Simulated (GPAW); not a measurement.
# IrPt (R-3m) in GPAW: reference runs

How does IrPt come out in PBEsol? The cell is run as given.

All numbers are computed with GPAW 26.7.0; they aren't measurements. Logs are shortened: lines on timing, memory, paths and dates and some standing lists are left out, and cuts for length are marked. The log counts tension as positive stress, the text compression.

### 1 The structure

It takes space group R-3m (No. 166, trigonal). The conventional cell has a = 2.785 Å, b = 2.785 Å, c = 13.499 Å, α = 90.00°, β = 90.00°, γ = 120.00°. Pt (site symmetry -3m) is surrounded by 6 Ir at 2.77 Å and 6 Pt at 2.78 Å. Ir (site symmetry -3m) is surrounded by 6 Pt at 2.77 Å and 6 Ir at 2.78 Å.

The cell comes from a database or a generator and needn't be the stable form of this composition.

### 2 Single point, PBEsol

Contents of run.py:

```python
from ase import Atoms
from ase.dft.bandgap import bandgap
from ase.io import write
from ase.units import Bohr, GPa
from gpaw import GPAW, PW, setup_paths
from gpaw.elf import elf_from_dft_calculation

setup_paths.insert(0, '.')

atoms = Atoms(['Pt', 'Ir'],
              cell=[[1.3924249017, 0.8039168918, 4.4996969227],
                    [-1.3924249017, 0.8039168918, 4.4996969227],
                    [0.0, -1.6078337837, 4.4996969227]],
              scaled_positions=[[0.5, 0.5, 0.5],
                                [0.0, 0.0, 0.0]],
              pbc=True)

calc = GPAW(mode=PW(600),
            xc='PBEsol',
            kpts={'size': (11, 11, 11), 'gamma': True},
            occupations={'name': 'fermi-dirac', 'width': 0.05},
            nbands=29,
            convergence={'density': 1e-05, 'energy': 1e-05},
            maxiter=150,
            txt='gpaw.txt')
atoms.calc = calc
energy = atoms.get_potential_energy()
forces = atoms.get_forces()
stress = atoms.get_stress()
calc.write('gs.gpw')
write('result.traj', atoms)
print(f'Energy: {energy:.6f} eV')
print('Forces (eV/A):')
print(forces.round(4))
print('Stress (GPa):', (stress / GPa).round(3))
print('Fermi level:', round(calc.get_fermi_level(), 4), 'eV')
print(f'Gap: {bandgap(calc)[0]:.4f} eV, direct: {bandgap(calc, direct=True)[0]:.4f} eV')

# fields on the real-space grid
write('density.cube', atoms, data=calc.get_pseudo_density() * Bohr**3)
write('potential.cube', atoms, data=calc.get_electrostatic_potential())
write('elf.cube', atoms, data=elf_from_dft_calculation(calc).data)
```

Potentials or basis: PAW data sets generated in the run's folder for this functional, pw.

Started as:

```console
$ gpaw-setup -f PBEsol Ir Pt
$ OMP_NUM_THREADS=1 python run.py
```

gpaw.txt:

```text
__  _  _
 | _ |_)|_||  |
 |__||  | ||/\| - 26.7.0

Input parameters:
  mode=PW(ecut=600.0),
  convergence={'density': 1e-05, 'energy': 1e-05},
  kpts=MonkhorstPack(size=(11, 11, 11), gamma=True),
  maxiter=150,
  nbands=29,
  occupations=Occupations(name='fermi-dirac', width=0.05),
  xc=XC(name='PBEsol')

Diagonalizing LCAO Hamiltonian
Converting LCAO to pw mode

       Pt

       Ir

Atoms  # Å, Bohr magnetons
|   | symbol |        x |         y |        z |    initial magnetic moments |
|---|--------|----------|-----------|----------|-----------------------------|
| 0 |     Pt | 0.000000 | -0.000000 | 6.749545 | ( 0.0000,  0.0000,  0.0000) |
| 1 |     Ir | 0.000000 |  0.000000 | 0.000000 | ( 0.0000,  0.0000,  0.0000) |

Unit cell  # Å
| periodic |         x |         y |        z |  lengths |    angles |
|----------|-----------|-----------|----------|----------|-----------|
|      yes |  1.392425 |  0.803917 | 4.499697 | 4.778326 | 33.884098 |
|      yes | -1.392425 |  0.803917 | 4.499697 | 4.778326 | 33.884098 |
|      yes |  0.000000 | -1.607834 | 4.499697 | 4.778326 | 33.884098 |

Number of symmetries: 12
Symmetry operations  # r_c * U_cc + t_c -> r_c
|    | kind |            matrix            |
|----|------|------------------------------|
|  0 |  E   |  1, 0, 0,  0, 1, 0,  0, 0, 1 |
|  1 |  σ   |  1, 0, 0,  0, 0, 1,  0, 1, 0 |
|  2 |  σ   |  0, 1, 0,  1, 0, 0,  0, 0, 1 |
|  3 |  C3  |  0, 1, 0,  0, 0, 1,  1, 0, 0 |
|  4 |  C3  |  0, 0, 1,  1, 0, 0,  0, 1, 0 |
|  5 |  σ   |  0, 0, 1,  0, 1, 0,  1, 0, 0 |
|  6 |  C2  |  0, 0,-1,  0,-1, 0, -1, 0, 0 |
|  7 |  S6  |  0, 0,-1, -1, 0, 0,  0,-1, 0 |
|  8 |  S6  |  0,-1, 0,  0, 0,-1, -1, 0, 0 |
|  9 |  C2  |  0,-1, 0, -1, 0, 0,  0, 0,-1 |
| 10 |  C2  | -1, 0, 0,  0, 0,-1,  0,-1, 0 |
| 11 |  i   | -1, 0, 0,  0,-1, 0,  0, 0,-1 |

BZ-sampling:
  Number of BZ points: 1331
  Number of IBZ points: 146

  Monkhorst-Pack size: [11, 11, 11]
  Monkhorst-Pack shift: [0, 0, 0]

K-points  # in reciprocal-cell coordinates
|     |                                coordinates |     weight |
|-----|--------------------------------------------|------------|
|   0 | (  0.00000000,   0.00000000,   0.00000000) | 0.00075131 |
|   1 | (  0.09090909,   0.00000000,  -0.09090909) | 0.00450789 |
|   2 | (  0.09090909,   0.00000000,   0.00000000) | 0.00450789 |
|   3 | (  0.09090909,   0.09090909,  -0.09090909) | 0.00450789 |
|   4 | (  0.09090909,   0.09090909,   0.00000000) | 0.00450789 |
|   5 | (  0.09090909,   0.09090909,   0.09090909) | 0.00150263 |
|   6 | (  0.18181818,  -0.09090909,  -0.09090909) | 0.00450789 |
|   7 | (  0.18181818,   0.00000000,  -0.18181818) | 0.00450789 |
|   8 | (  0.18181818,   0.00000000,  -0.09090909) | 0.00901578 |
|   9 | (  0.18181818,   0.00000000,   0.00000000) | 0.00450789 |
| ... |                                            |            |
| 145 | (  0.45454545,   0.45454545,   0.45454545) | 0.00150263 |

Plane wave coefficients: 1034
Cutoff: 600.0 eV

Spin-components: 1 (collinear spins)
Bands:           29
Projectors:      12
Spin-degeneracy: 2
Datatype:        complex128

Parallelization:
  kpt:    1
  domain: 1
  band:   1

Density:
  Valence electrons: 31.0
  Components: 1
  Grid points: [27 27 27]
  Charge: 0.0  # |e|

Potential:
  Grid points: [27 27 27]

species:
  Pt:
    name:    Platinum
    Z:       78.0
    valence: 16
    core:    62
    charge:  0.0  # [|e|]
    compensation charges:
      type: gauss
      rc: 0.41  # [Å]
      lmax: 2
    cutoffs:
      filter: 2.26  # [Å]
      core: 2.26  # [Å]
    projectors
    | kind |    occ | energy [eV] | rcut [Å] |
    |------|--------|-------------|----------|
    |   6s |  1.000 |      -5.666 |    1.307 |
    |   5p |  6.000 |     -56.073 |    1.371 |
    |   6p |  0.000 |      -0.783 |    1.371 |
    |   5d |  9.000 |      -6.179 |    1.307 |
    |    s |        |      21.545 |    1.307 |
    |    d |        |      21.032 |    1.307 |

    Using partial waves for Pt as LCAO basis

  Ir:
    name:    Iridium
    Z:       77.0
    valence: 15
    core:    62
    charge:  0.0  # [|e|]
    compensation charges:
      type: gauss
      rc: 0.40  # [Å]
      lmax: 2
    cutoffs:
      filter: 2.40  # [Å]
      core: 2.36  # [Å]
    projectors
    | kind |    occ | energy [eV] | rcut [Å] |
    |------|--------|-------------|----------|
    |   6s |  2.000 |      -6.350 |    1.296 |
    |   5p |  6.000 |     -54.763 |    1.328 |
    |   6p |  0.000 |      -1.184 |    1.328 |
    |   5d |  7.000 |      -7.197 |    1.286 |
    |    s |        |      20.861 |    1.296 |
    |    d |        |      20.014 |    1.286 |

    Using partial waves for Ir as LCAO basis

Reference energy: -984583.472822  # eV

eigensolver:
  PPCG
  Converge bands: occupied
  niter=2

density mixing:
  MSR1-Mixer
  Pratt-step length: 0.05
  Maximum mixing coefficient: 0.75
  Old densities: 10
  SVD Regularization: 0.005
  Good broyden scale: 1.0
  Trust region scale: 1.0
  Backstep threshold: 4.0
  History deletion threshold: 6.0
  Fourier metric: weight=20.0, sigma=0.015

occupation numbers:
  Fermi-Dirac:
    width: 0.0500  # eV

poisson solver:
  ecut: 4800.0  # eV

xc functional:
  name: PBEsol with 2 nearest neighbor stencil

convergence criteria:
- Maximum integral of absolute [dens]ity change: 1e-05 electrons / valence electron
- Maximum [total energy] change in last 3 cyles: 1e-05 eV / valence electron
- Maximum integral of absolute [eigenst]ate change: 4e-08 eV^2 / valence electron
maximum number of iterations: 150

SCF iterations
|iter     | |      energy | eigst |  dens |
|---------|-|-------------|-------|-------|
|iter:   1| |  -19.088847 | +0.14 |       |
|iter:   2| |  -18.093354 | -2.38 | -1.05 |
|iter:   3| |  -17.573793 | -2.70 | -1.26 |
|iter:   4| |  -17.424439 | -2.70 | -1.51 |
|iter:   5| |  -17.407430 | -3.51 | -1.87 |
|iter:   6| |  -17.411751 | -3.29 | -2.29 |
|iter:   7| |  -17.411224 | -4.39 | -2.56 |
|iter:   8| |  -17.411228 | -5.88 | -3.60 |
|iter:   9| |  -17.411232c| -6.77 | -4.12 |
|iter:  10| |  -17.411231c| -7.48c| -4.46 |
|iter:  11| |  -17.411230c| -7.64c| -5.08c|

Converged in 11 steps
Energy contributions relative to reference atoms: (reference = -984583.472822)

Energy contributions:
  Kinetic:         -15.022835
  Coulomb:          12.106613
  Zero:             -0.786639
  External:          0.000000
  Xc:              -13.694535
  Entropy:          -0.027668
  Spinorbit:         0.000000
  ----------------------------
  Free energy:     -17.425064
  Extrapolated:    -17.411230

dipole moment: (-0.000000, 0.000000, -48.958028)  # |e|*Ang

Fermi level: 12.705
Eigenvalues  # (at kpt = [0.000, 0.000, 0.000])
| band index |      eig [eV] | occ [0-2] |
|------------|---------------|-----------|
|          0 |       -40.519 |     2.000 |
|        ... |               |           |
|          8 |         8.743 |     2.000 |
|          9 |         8.743 |     2.000 |
|         10 |         9.078 |     2.000 |
|         11 |         9.078 |     2.000 |
|         12 |         9.090 |     2.000 |
|         13 |        11.270 |     2.000 |
[... 8 lines left out ...]
|         22 |        31.654 |     0.000 |
|         23 |        32.276 |     0.000 |
|        ... |               |           |
|         28 |        40.792 |     0.000 |

No gap
No difference between direct/indirect transitions

Forces  # eV/Ang
|        x |        y |       z |
|----------|----------|---------|
| -0.00000 |  0.00000 | 0.00000 |  # Pt   0
|  0.00000 | -0.00000 | 0.00000 |  # Ir   1

Stress tensor  # eV/Ang^3
|        x |        y |        z |
|----------|----------|----------|
| 0.079951 | 0.000000 | 0.000000 |
| 0.000000 | 0.079951 | 0.000000 |
| 0.000000 | 0.000000 | 0.070784 |

# Writing to gs.gpw (mode='')
```

Run time: 3.5 min. Hardware: 1 thread of Intel Xeon Platinum 8488C (Sapphire Rapids), shared host; peak memory 0.26 GiB.

Results:

```yaml
Free_energy: -17.4251 eV
Pressure: -12.3 GPa
Band_gap_on_the_k_mesh: none (metal or under the smearing width)
```

Stress tensor (GPa, compression positive):
```
-12.81   0.00   0.00
  0.00 -12.81   0.00
  0.00   0.00 -11.34
```

Caveat: the program warned that so skewed a cell can give wrong results.
